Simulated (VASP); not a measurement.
Results of a calculation; reference values are marked as such.
# Does it matter? Precision mode in exchange constants from collinear orders

In 11 series on 9 materials only this choice changed; each option is compared with the first row's run of the same material. Wanted: order energies within 2 meV per magnetic atom.

| Precision mode | Runs | Within half of the tolerance | Further off | No result | Median time against the first row |
|---|---|---|---|---|---|
| Accurate | 11 | 11 | 0 | 0 | 1 |
| Normal | 11 | 11 | 0 | 0 | 0.75 |

Times are compared on one kind of processor with the same number of cores, for runs of at least five seconds.

All of them give the same answer within the tolerance, so only the time decides.

Materials: CrO₂, EuS, Fe, FePt, MnO, MnO₂, MnS, Ni, NiO.

Cost: 11 timed runs behind this (inputs of 8 to 24 atoms) took 24 min to 4.8 h of wall time each (median 91 min), on 4 to 8 MPI ranks of various Intel Xeon processors. The hosts were shared with other jobs, which can slow a run.
